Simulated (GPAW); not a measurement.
Runs of GPAW 26.7.0 on Ta. It takes space group P6_3/mmc (No. 194, hexagonal). Conventional cell: a = 2.900 Å, b = 2.900 Å, c = 5.166 Å, α = 90.00°, β = 90.00°, γ = 120.00°. Ta (site symmetry -6m2) has 12 Ta at 2.90 to 3.08 Å as nearest neighbours. This isn't the form of Ta at room conditions, which is bcc.

| task | level | spin | cell | k mesh | optimizer | fmax | max steps | convergence | band path | gap on the mesh (eV) | pressure (GPa) | relaxed volume (Å³/atom) |
| --- | --- | --- | --- | --- | --- | --- | --- | --- | --- | --- | --- | --- |
| relaxation of cell and atoms | PBEsol+D3(BJ)+ATM | off | relaxed | 9 × 9 × 5 | BFGS | 0.02 eV/Å | 60 | density=1e-05 forces=0.0001 | - | none | -0.1 | 17.69 |
| relaxation of cell and atoms | PBEsol+D3(BJ) | off | relaxed | 9 × 9 × 5 | BFGS | 0.02 eV/Å | 60 | density=1e-05 forces=0.0001 | - | none | 0.0 | 17.58 |
| band structure | PBEsol | SOC, no magnetisation | as given | 11 × 11 × 5 | - | - | - | - | GMKGALHA,LM,KH | - | -7.1 | - |
| band structure | PBEsol | off | as given | 11 × 11 × 5 | - | - | - | - | GMKGALHA,LM,KH | - | -7.1 | - |
| relaxation of cell and atoms | PBEsol+D4 | off | relaxed | 9 × 9 × 5 | BFGS | 0.02 eV/Å | 60 | density=1e-05 forces=0.0001 | - | none | -0.1 | (a) |

Alike in all rows: potentials or basis PAW data sets generated in the run's folder for this functional, pw; cutoff (eV) 600; smearing fermi-dirac 0.05 eV.

**Question.** Estimate the missing entries.

**Answer.** (a) 18.02.

Caveats: the real-space grid changes only in steps as the cell moves (some runs); pairwise dispersion overbinds metals, which lowers pressure and volume (some runs); spin-orbit coupling was added after a scalar SCF, so levels and gaps hold it while energy, forces, pressure and moments don't (some runs); this program's spin-orbit splittings come out too wide for heavy elements (some runs); spin-orbit coupling is left out, which moves the levels of the heavy elements (some runs).

A k mesh can miss the band edges, and rows without SOC leave out spin-orbit coupling on Ta.

A gap of «none» marks a metal or a gap under the smearing width.

Cost: 5 timed runs behind this (inputs of 2 atoms) took 52 s to 2.6 min of wall time each (median 2 min), on one thread of Arm Neoverse V2 or Intel Xeon Platinum 8488C (Sapphire Rapids). For example: PBEsol band structure (2 runs), 52 to 57 s each; PBEsol+D3(BJ) cell relaxation, 2 min; PBEsol+D4 cell relaxation, 2.6 min. The times give a sense of scale, and aren't a controlled comparison. The hosts were shared, so the times are rough.
